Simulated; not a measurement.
## BaMn₂P₂, several self-consistent solutions

```
Ba Mn P
1.0
    -2.01850    2.01850    6.53050
     2.01850   -2.01850    6.53050
     2.01850    2.01850   -6.53050
Ba Mn P
1 2 2
Direct
  0.00000 0.00000 0.00000
  0.75000 0.25000 0.50000
  0.25000 0.75000 0.50000
  0.35700 0.35700 0.00000
  0.64300 0.64300 0.00000
```

Computed with plane-wave PAW DFT: PBE, 420 eV cutoff, 8×8×8 Γ-centred mesh, fermi-dirac occupations of width 0.050 eV. The atoms are fixed and numbered as listed; spin is collinear, without spin-orbit coupling.

The cycle has several fixed points for this cell. Moments (μB):

```json
{"state": "A", "Mn2": "0.00", "Mn3": "0.00", "other atoms together": "0.00", "size of the net moment a cell": "0.00"}
{"state": "B", "Mn2": "2.18", "Mn3": "2.18", "other atoms together": "-0.22", "size of the net moment a cell": "4.36"}
{"state": "C", "Mn2": "3.29", "Mn3": "-3.29", "other atoms together": "0.00", "size of the net moment a cell": "0.00"}
```

Site moments are taken in small spheres that don't touch (radius about 0.4 of the atom's shortest bond), so those of the magnetic atoms read low, and they needn't add up to the net moment. State A was run without spin polarisation.

Which state has the lowest energy at zero smearing, and how far up are the others?

State C (antiparallel, compensated) is lowest; B (parallel moments) lies 146 meV above it, A (without moments) lies 301 meV above it, all counted an atom of the cell.

What does magnetism gain here?

301 meV an atom of the cell, or 752 meV for each Mn atom, against state A, which has none. A run without spin would miss this and give wrong energies and forces. That state isn't the paramagnet, which keeps its moments, so this is no ordering energy.

The cell is that of a Crystallography Open Database entry, unchanged.

Caveats: only orders that fit this cell and collinear spins were tried, so the true order may need a larger cell or canted moments; atoms and cell are not relaxed, and each state would relax in its own way; the k mesh is coarse, so differences of a few meV are uncertain where a state is a metal; one start a pattern, so a lower state of the same pattern may exist; the atoms stand off equilibrium, with forces up to 0.7 eV/Å.
